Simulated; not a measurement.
The system is CdTe.

```
Te Cd
1.0
     4.63327    0.00000    0.00000
    -2.31663    4.01253    0.00000
     0.00000    0.00000    7.60243
Te Cd
2 2
Cartesian
  2.3166 1.3375 6.6494
  0.0000 2.6750 2.8481
  2.3166 1.3375 3.8040
  0.0000 2.6750 0.0028
```

Measurements of this composition are mostly on another form, of space group No. 216.

Base run:

```yaml
Program: an electronic-structure code
Functional: LDA
Potentials_or_basis: built-in PAW
Cutoff: "420 eV (not typed: the program's choice for these potentials)"
k_mesh: 7 × 7 × 4
Occupations: fermi-dirac, width 0.05 eV
Spin: no spin polarisation
```

Its results: band gap on the k mesh 0.43 eV, direct; pressure -2.8 GPa; largest force 0.009 eV/Å.

Question: The run is repeated on the same cell with these changes: functional from LDA to PBEsol. What comes out?

Answer: Band gap on the k mesh 0.59 eV, direct; pressure -1.3 GPa; largest force 0.006 eV/Å.

PBEsol binds less tightly than LDA, so the same cell stands under more pressure.

Caveats: spin-orbit coupling is left out, which moves the levels of the heavy elements; the PAW data sets come from PBE, with cores solved anew for the run's functional, which leaves a small shift of forces and pressure.

Wall time of the runs with 4 atoms in the input: PBEsol band structure, 23 s on 2 threads of Intel Xeon at 2.7 GHz; LDA band structure, 47 s on one thread of Intel Xeon at 2.3 GHz. Each time covers all that its run computed. The hosts were shared, and the program was a development build.
